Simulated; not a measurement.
Al₂O₃: symmetry broken, then relaxed

All numbers below come from an electronic-structure code, DFT r2SCAN, scalar-relativistic, plane waves, PAW. The runs took a 500 eV cutoff, a Γ-centred 6×6×6 mesh and Gaussian smearing (0.05 eV). No spin polarisation. Energies are free energies at this smearing, counted from the undisturbed cell; pressure is positive in compression.

The starting cell (relaxed at this level; this form isn't the usual structure):

```xyz
10
Lattice="4.3706 -2.8526 0.0261 4.3706 2.8526 0.0261 -2.1301 0.0000 4.6236" Properties=species:S:1:pos:R:3 pbc="T T T"
Al    0.2089    0.5183    2.6888
Al    6.4021   -0.5183    1.9870
Al    1.2740   -0.5183    0.3770
Al    5.3371    0.5183    4.2987
O     1.7555    0.6239    1.6297
O     3.8380    2.6167    1.1820
O     5.9206    0.6239    0.7342
O     4.8556   -0.6239    3.0460
O     2.7730   -2.6167    3.4938
O     0.6904   -0.6239    3.9415
```

The atoms are displaced (Å, in the unstrained cell):

| atom | ux | uy | uz |
| --- | --- | --- | --- |
| Al1 | -0.053 | -0.025 | 0.046 |
| Al2 | 0.059 | 0.004 | -0.025 |
| Al3 | -0.076 | 0.019 | -0.046 |
| Al4 | -0.002 | 0.042 | -0.036 |
| O5 | 0.020 | -0.006 | 0.006 |
| O6 | 0.100 | -0.045 | -0.068 |
| O7 | -0.013 | -0.050 | -0.048 |
| O8 | -0.002 | -0.043 | 0.072 |
| O9 | -0.045 | 0.080 | 0.007 |
| O10 | 0.013 | 0.025 | 0.090 |

The cell is strained by (0.0357, -0.0204, 0.0440, 0.0182, 0.0085, 0.0047) (xx, yy, zz, yz, xz, xy; engineering shear). Cell and atoms are then relaxed.

Question: Does the relaxation return to the undisturbed structure?

Answer: Yes (up to a choice of domain or origin): same space group and volume, and an energy 0.0 meV/atom from it. The disturbance itself cost 98.5 meV/atom. The final space group reads C2/c (tolerance 0.05 Å) and the volume changes by 0.03 %.

Final structure:

```yaml
crystal:
  lattice:
    - [4.37080, -2.85287, 0.02714]
    - [4.37062, 2.85255, 0.02686]
    - [-2.12919, -0.00017, 4.62410]
  atoms:
    - { symbol: Al, position: [0.07437, 0.25597, 0.57962] }
    - { symbol: Al, position: [0.92563, 0.74403, 0.42038] }
    - { symbol: Al, position: [0.25597, 0.07434, 0.07961] }
    - { symbol: Al, position: [0.74403, 0.92566, 0.92039] }
    - { symbol: O, position: [0.17645, 0.39533, 0.34911] }
    - { symbol: O, position: [0.04119, 0.95880, 0.24999] }
    - { symbol: O, position: [0.60468, 0.82358, 0.15091] }
    - { symbol: O, position: [0.82355, 0.60467, 0.65089] }
    - { symbol: O, position: [0.95881, 0.04120, 0.75001] }
    - { symbol: O, position: [0.39532, 0.17643, 0.84909] }
```

The relaxation, step by step (energy from the first step; small jumps at an unchanged geometry come where the plane waves are selected anew for the new cell):

```csv
step,ΔE (meV/atom),largest force component (eV/Å),pressure (GPa)
1,0.0,2.302,-9.34
2,-67.1,1.184,-5.88
3,-98.0,0.089,-1.29
4,-96.8,0.147,1.91
5,-98.8,0.010,-0.08
6,-98.8,0.004,-0.03
7,-98.5,0.004,0.00
```

Cost: 3 runs of about 4.1 core-minutes in all, on AMD EPYC 9R45 (Zen 5) (shared hosts).